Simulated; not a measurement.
# MnSe: single point with PBEsol

The system is MnSe.

```
CELL_PARAMETERS angstrom
0.00000 2.73429 2.73429
2.73429 0.00000 2.73429
2.73429 2.73429 0.00000
ATOMIC_POSITIONS crystal
Se 0.50000 0.50000 0.50000
Mn 0.00000 0.00000 0.00000
```

The cell is a database's computed one.

| Quantity | Value |
| --- | --- |
| Program | unnamed code |
| Task | single point |
| Functional | PBEsol |
| Potentials or basis | built-in PAW |
| Cutoff | 420 eV (not typed: the program's choice for these potentials) |
| k mesh | 7 × 7 × 7 |
| Occupations | fermi-dirac, width 0.05 eV |
| Spin | collinear spin, program default start |
| Fixed moment | 0 μB |

```json
{"Pressure": "-22.1 GPa", "Net moment": "0.00 μB per cell", "Absolute moment": "0.00 μB per cell"}
```

Run time: 1.6 s on 2 threads of Arm Neoverse V1, with other jobs on the host, peak memory 0.31 GiB.

Caveat: the total moment is fixed, so each spin has its own Fermi level; the PAW data sets come from PBE, with cores solved anew for the run's functional, which leaves a small shift of forces and pressure; the thresholds are loose for stress.
